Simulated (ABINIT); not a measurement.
Crystal: HgPd (Potarite).

```
Hg Pd
1.0
     3.02600    0.00000    0.00000
     0.00000    3.02600    0.00000
     0.00000    0.00000    3.70200
Hg Pd
1 1
Direct
  0.00000 0.00000 0.00000
  0.50000 0.50000 0.50000
```

- Program: ABINIT 10.8.3 (patched build)
- Task: single point
- Functional: PBE
- Potentials or basis: JTH PAW PBE v2.0
- Cutoff: 599 eV
- k mesh: 9 × 9 × 7
- Occupations: fermi-dirac, width 0.05 eV
- Spin: no spin polarisation

On this cell: pressure 8.6 GPa; largest force under 0.003 eV/Å; band gap on the k mesh none (metal or under the smearing width).

The same run follows on a disturbed copy (atoms moved at random, drawn with an rms of 0.05 Å):

```xyz
2
Lattice="3.0260 0.0000 0.0000 0.0000 3.0260 0.0000 0.0000 0.0000 3.7020" Properties=species:S:1:pos:R:3 pbc="T T T"
Hg    0.0284   -0.0072    0.0270
Pd    1.5447    1.5371    1.8172
```

What changes?

The energy (extrapolated to zero smearing) moves by +8.5 meV/atom; pressure 8.9 GPa; largest force 0.510 eV/Å; band gap on the k mesh none (metal or under the smearing width).

Forces on the atoms (eV/Å):
```
Hg   0.015  0.146 -0.489
Pd  -0.015 -0.146  0.489
```

Stress tensor (GPa, compression positive):
```
 8.66  0.01 -0.03
 0.01  8.60 -0.25
-0.03 -0.25  9.59
```

Of two timed runs behind this (PBE single point; inputs of 2 atoms), the shorter took 78 s of wall time and the longer 5.5 min, on one thread of Arm Neoverse V1. Launch command: `abinit run.abi > log 2>&1`. The hosts were shared with other jobs, which can slow a run.
